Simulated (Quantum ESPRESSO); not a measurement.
# TePtSe (P3m1) in Quantum ESPRESSO: equation of state, part 2 of 2

Quantum ESPRESSO 7.5. The steps go on from the part before.

## (8) Single point, PBEsol, 24.96 Å³/atom

Input file pw.in:

```
&CONTROL
  calculation = 'scf'
  prefix = 'pwscf'
  outdir = './tmp'
  pseudo_dir = './pseudo'
  tprnfor = .true.
  tstress = .true.
  disk_io = 'nowf'
/
&SYSTEM
  ibrav = 0
  nat = 3
  ntyp = 3
  ecutwfc = 45
  ecutrho = 360
  nbnd = 21
  occupations = 'smearing'
  smearing = 'fd'
  degauss = 0.00367493
/
&ELECTRONS
  conv_thr = 6d-10
  electron_maxstep = 120
  mixing_beta = 0.5
/
ATOMIC_SPECIES
Pt   195.0840 pt_pbesol_v1.4.uspp.F.UPF
Te   127.6000 te_pbesol_v1.uspp.F.UPF
Se    78.9710 se_pbesol_v1.uspp.F.UPF
CELL_PARAMETERS angstrom
   3.9843077941    0.0000000000    0.0000000000
  -1.9921538971    3.4505117662    0.0000000000
   0.0000000000    0.0000000000    5.4471943065
ATOMIC_POSITIONS crystal
Pt     0.3333333333    0.6666666667    0.9924856600
Te     0.0000000000    0.0000000000    0.2526146700
Se     0.6666666667    0.3333333333    0.7548986700
K_POINTS automatic
8 8 5 0 0 0
```

Potentials or basis: GBRV 1.5 PBEsol.

Run with:

```sh
$ OMP_NUM_THREADS=1 mpirun -n 2 pw.x -nk 2 -in pw.in > pw.out
```

pw.out:

```text
This program is part of the open-source Quantum ESPRESSO suite
     for quantum simulation of materials; please cite
         "P. Giannozzi et al., J. Phys.:Condens. Matter 21 395502 (2009);
         "P. Giannozzi et al., J. Phys.:Condens. Matter 29 465901 (2017);
         "P. Giannozzi et al., J. Chem. Phys. 152 154105 (2020);
     in publications or presentations arising from this work. More details at

     Message from routine setup:
     using ibrav=0 with symmetry is DISCOURAGED, use correct ibrav instead

     K-points division:     npool     =       2
     Subspace diagonalization in iterative solution of the eigenvalue problem:
     a serial algorithm will be used

     G-vector sticks info
     --------------------
     sticks:   dense  smooth     PW     G-vecs:    dense   smooth      PW
     Sum        1405     703    211                58299    20581    3281

     Using Slab Decomposition

     bravais-lattice index     =            0
     lattice parameter (alat)  =       7.5293  a.u.
     unit-cell volume          =     505.3658 (a.u.)^3
     number of atoms/cell      =            3
     number of atomic types    =            3
     number of electrons       =        28.00
     number of Kohn-Sham states=           21
     kinetic-energy cutoff     =      45.0000  Ry
     charge density cutoff     =     360.0000  Ry
     scf convergence threshold =      6.0E-10
     mixing beta               =       0.5000
     number of iterations used =            8  plain     mixing
     Exchange-correlation= SLA  PW   PSX  PSC
                           (   1   4  10   8   0   0   0)

     celldm(1)=   7.529251  celldm(2)=   0.000000  celldm(3)=   0.000000
     celldm(4)=   0.000000  celldm(5)=   0.000000  celldm(6)=   0.000000
[... 118 lines left out ...]
     Starting wfcs are   20 randomized atomic wfcs +    1 random wfcs

     Self-consistent Calculation

     iteration #  1     ecut=    45.00 Ry     beta= 0.50
     Davidson diagonalization with overlap
     ethr =  1.00E-02,  avg # of iterations =  5.3

     negative rho (up, down):  1.710E-01 0.000E+00
[... 94 lines left out ...]
     iteration # 12     ecut=    45.00 Ry     beta= 0.50
     Davidson diagonalization with overlap
     ethr =  1.60E-11,  avg # of iterations =  1.5

     negative rho (up, down):  1.739E-01 0.000E+00

     End of self-consistent calculation

          k = 0.0000 0.0000 0.0000 (  2541 PWs)   bands (ev):

   -44.0896 -44.0896 -44.0242  -5.0097  -2.3857   2.9957   3.7854   3.7854
     5.7679   5.7679   6.8054   8.4689   8.4689   9.8169  10.5020  10.5020
    12.1266  13.1861  15.7107  15.7107  19.1656
[... 231 lines left out ...]
   -44.0938 -44.0911 -44.0235  -3.9486  -2.4159   2.7753   3.8163   4.3474
     5.2140   5.5612   6.1583   6.2941   6.8442   7.8422  10.0293  10.5907
    12.8845  14.4169  16.4947  16.9850  18.1494

     the Fermi energy is     9.1443 ev

!    total energy              =    -280.36119142 Ry
     estimated scf accuracy    <          4.6E-12 Ry
     smearing contrib. (-TS)   =      -0.00053930 Ry
     internal energy E=F+TS    =    -280.36065211 Ry

     The total energy is F=E-TS. E is the sum of the following terms:
     one-electron contribution =    -104.71150318 Ry
     hartree contribution      =      65.90116008 Ry
     xc contribution           =    -100.26205118 Ry
     ewald contribution        =    -141.28825783 Ry

     convergence has been achieved in  12 iterations

     negative rho (up, down):  1.739E-01 0.000E+00

     Forces acting on atoms (cartesian axes, Ry/au):

     atom    1 type  1   force =     0.00000000    0.00000000   -0.00497529
     atom    2 type  2   force =     0.00000000    0.00000000   -0.01850185
     atom    3 type  3   force =     0.00000000    0.00000000    0.02347713

     Total force =     0.030303     Total SCF correction =     0.000001

     Computing stress (Cartesian axis) and pressure

     negative rho (up, down):  1.739E-01 0.000E+00
          total   stress  (Ry/bohr**3)                   (kbar)     P=      -72.15
  -0.00050628  -0.00000000   0.00000000          -74.48       -0.00        0.00
  -0.00000000  -0.00050628   0.00000000           -0.00      -74.48        0.00
   0.00000000   0.00000000  -0.00045874            0.00        0.00      -67.48

=------------------------------------------------------------------------------=
   JOB DONE.
=------------------------------------------------------------------------------=
```

Results:

```
Free energy            : -3814.5083 eV
Pressure               : -7.2 GPa
Largest force          : 0.604 eV/Å
Band gap on the k mesh : none (metal or under the smearing width)
```

## (9) Equation of state, PBEsol

Potentials or basis: GBRV 1.5 PBEsol.

This step only gathers the single runs of the series.

What came out:

- Equilibrium volume: 23.17 Å³/atom
- Bulk modulus at fixed shape and positions: 115 GPa
- Pressure derivative of the bulk modulus: 5.0

Energy against volume, from the lowest point:
```
volume (Å³/atom)  energy (meV/atom)
          22.137              18.08
          22.608               5.06
          23.079               0.00
          23.550               1.98
          24.021              10.20
          24.492              23.94
          24.962              42.55
```

Caveat: the cell was scaled at fixed shape and fractional positions, which overstates the stiffness of a crystal with free parameters, most of all of layers and chains. Spin-orbit coupling is left out, which matters for the levels of Pt, Te.
